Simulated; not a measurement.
## Sr2SO: moving O off its site

Sr2SO, P4/mmm, a = 4.043 Å, c = 5.718 Å (as given, not relaxed at this level: -4.8 GPa). The structure is a Materials Project entry; whether it is the stable form wasn't checked. The program: LDA, PAW, 420 eV, Γ-centred 8×8×6 mesh on 4 atoms, Gaussian smearing 0.05 eV; no spin polarisation.

```
Sr S O
1.0
     4.04324    0.00000    0.00000
     0.00000    4.04324    0.00000
     0.00000    0.00000    5.71800
Sr S O
2 1 1
Direct
  0.00000 0.00000 0.00000
  0.50000 0.50000 0.50000
  0.00000 0.00000 0.50000
  0.50000 0.50000 0.00000
```

Atom 4 (O) moves by x along the unit vector (-0.707, -0.707, 0.000), with its periodic images; all else is held. y is the free energy of the cell over the start, F the force along the path summed over the moved atoms. Symmetry makes y even in x.

| x (Å) | y (meV) | F (eV/Å) |
| --- | --- | --- |
| -0.200 | -5.25 | -0.04 |
| -0.100 | -1.63 | -0.03 |
| 0.000 | 0.00 | 0.00 |
| 0.050 | -0.43 | 0.02 |
| 0.075 | -0.94 | 0.02 |
| 0.125 | -2.45 | 0.04 |
| 0.150 | -3.37 | 0.04 |
| 0.175 | ? | ? |

Q: Fit y = c2 x² + c4 x⁴ to the energies of the other rows, give the force constant, and predict energy and force of the missing row.

A: Least squares on the rows shown. y = −173.4 x² + 1054 x⁴. The force constant is 2 c2 = -0.347 eV/Å², negative: the site is a maximum along this line, for the cell as given, at -4.8 GPa (for all images moving together, not for a lone atom). The force −dy/dx at the missing row is 0.04 eV/Å (computed 0.04). At x = 0.175 the fit asked for gives -4.32 meV. The run gave -4.32 meV, the same to the digits shown.

Timing: 7 of the runs behind this (LDA single point; inputs of 4 atoms) needed 3.8 to 6.9 s of wall time each (median 6.8 s), on one thread (processor not recorded). Launch command: `dft run input.yaml --threads 1 --pin off --max-ram 1228MiB --backend cpu --events-out ev --progress --plain --runs-dir out`. The program was a development build.
